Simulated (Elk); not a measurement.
# Deep levels in NiPt

```
Ni Pt
1.0
     2.70994    0.00000    0.00000
     0.00000    2.70994    0.00000
     0.00000    0.00000    3.57832
Ni Pt
1 1
Direct
  0.50000 0.50000 0.50000
  0.00000 0.00000 0.00000
```

Atoms are numbered in the order listed.

Structure from Materials Project entry mp-945 (possibly hypothetical), not relaxed further.

Runs of this kind can end on a higher state of the open shell or of the magnetic order, so this needn't be the ground state of the method.

Theory: DFT, PBE, all-electron APW+lo, Dirac cores, scalar-relativistic bands in Elk 11.2.3 with local patches.

Sampling and basis: a Γ-centred 11×11×8 k mesh, Fermi–Dirac smearing of 0.0544 eV, R·Kmax = 8 on the mean sphere radius, lmax = 10, spin-polarised from start moments Ni1 up, Pt2 up, ending with a cell moment of 1.00 μB; no run of a second program bears this one out, and levels, gaps and moments can depend on Elk's basis and start.

Levels are Kohn–Sham eigenvalues in eV below the Fermi level. Cores are solved by the Dirac equation on point nuclei, without Breit or QED terms; the bands are scalar-relativistic. These are initial-state values: measured binding energies are usually larger (except deep s levels of the heaviest atoms), while splittings and shifts carry over better.

Ni1 (sphere radius 2.02 bohr, 26.34 e inside): 1s 8202.5, 2s 973.48, 2p1/2 848.10, 2p3/2 830.62, 3s 103.09
Pt2 (sphere radius 2.36 bohr, 76.04 e inside): 1s 78313.0, 2s 13744.7, 2p1/2 13171.4, 2p3/2 11442.1, 3s 3226.2, 3p1/2 2969.4, 3p3/2 2589.2, 3d3/2 2162.4, 3d5/2 2080.5, 4s 691.02, 4p1/2 582.09, 4p3/2 491.55, 4d3/2 313.39, 4d5/2 296.55, 5s 98.50

Question: What are the spin–orbit splittings of the core shells of Pt2?

Answer: 2p 1729.3 eV, 3p 380.2 eV, 3d 81.9 eV, 4p 90.5 eV, 4d 16.8 eV.

Cost: the Elk run behind this (2 atoms in its input) took 10 min of wall time on one thread of AMD EPYC 7R13 (Zen 3). The command was `OMP_NUM_THREADS=1 elk`. The host was shared with other jobs, which can slow a run.
